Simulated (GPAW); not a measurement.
Runs of GPAW 26.7.0 on FeO (Wuestite). It takes space group Fm-3m (No. 225, cubic). Conventional cell: a = 4.311 Å, b = 4.311 Å, c = 4.311 Å, α = 90.00°, β = 90.00°, γ = 90.00°. Fe (site symmetry m-3m) has 6 O at 2.16 Å as nearest neighbours. O (site symmetry m-3m) is surrounded by 6 Fe at 2.16 Å. 

```tsv
task	level	potentials or basis	cell	k mesh	smearing	optimizer	fmax	max steps	convergence	eigensolver	gap on the mesh (eV)	pressure (GPa)	moment (μB)	relaxed volume (Å³/atom)
relaxation of cell and atoms	PBE+D4	GPAW PAW data sets (gpaw-data 1.2.1), pw	relaxed	11 × 11 × 11	fermi-dirac 0.05 eV	FIRE	0.02 eV/Å	40	density=1e-05 forces=0.0001	-	none	0.2	4.00	(a)
single point	PBE	GPAW PAW data sets (gpaw-data 1.2.1), pw	as given	11 × 11 × 11	gaussian 0.012 eV	-	-	-	-	-	none	0.8	4.00	-
relaxation of cell and atoms	BLYP	PAW data sets generated in the run's folder for this functional, pw	relaxed	11 × 11 × 11	fermi-dirac 0.05 eV	FIRE	0.05 eV/Å	100	density=1e-05 forces=0.0001	davidson	none	0.6	4.00	-
single point	PBE	GPAW PAW data sets (gpaw-data 1.2.1), pw	as given	11 × 11 × 11	gaussian 0.014 eV	-	-	-	-	-	none	0.8	4.00	-
band structure	PW91	PAW data sets generated in the run's folder for this functional, pw	as given	9 × 9 × 9	fermi-dirac 0.05 eV	-	-	-	-	-	-	0.1	4.00	-
single point	PBE	GPAW PAW data sets (gpaw-data 1.2.1), pw	as given	11 × 11 × 11	gaussian 0.017 eV	-	-	-	-	-	none	0.8	4.00	-
single point	RPBE	the program's PAW data sets (release 1.2.1) made for this functional, pw	as given	11 × 11 × 11	gaussian 0.05 eV	-	-	-	-	-	none	6.7	4.00	-
relaxation of cell and atoms	BLYP+D4	PAW data sets generated in the run's folder for this functional, pw	relaxed	11 × 11 × 11	fermi-dirac 0.05 eV	FIRE	0.02 eV/Å	60	density=1e-05 forces=0.0001	davidson	none	-0.3	4.00	9.89
```

Alike in all rows: spin collinear, ferromagnetic start; cutoff (eV) 800.

Q: Estimate the missing entries.

A: (a) 9.85.

Caveats: a cell with one magnetic atom can't hold antiferromagnetic order, which such compounds often take; semilocal functionals often make such compounds metallic where correlation or magnetic order opens a gap, which also shifts bond lengths; each step starts from the last one's moments, so a moment once lost doesn't come back (some runs); the real-space grid changes only in steps as the cell moves (some runs); pairwise dispersion overbinds metals, which lowers pressure and volume (some runs).

A k mesh can miss the band edges.

A gap of «none» marks a metal or a gap under the smearing width.

Not every run made on this cell is shown here.

Wall times with 2 atoms in the input: RPBE single point, 22 s; PBE single point (3 runs), 32 s each; PW91 band structure, 51 s; BLYP cell relaxation, 2.1 min; BLYP+D4 cell relaxation, 2.5 min; PBE+D4 cell relaxation, 4 min. They ran on one thread of Arm Neoverse V1 or Intel Xeon Platinum 8375C (Ice Lake). Each time covers all that its run computed. The hosts were shared with other jobs, which can slow a run.
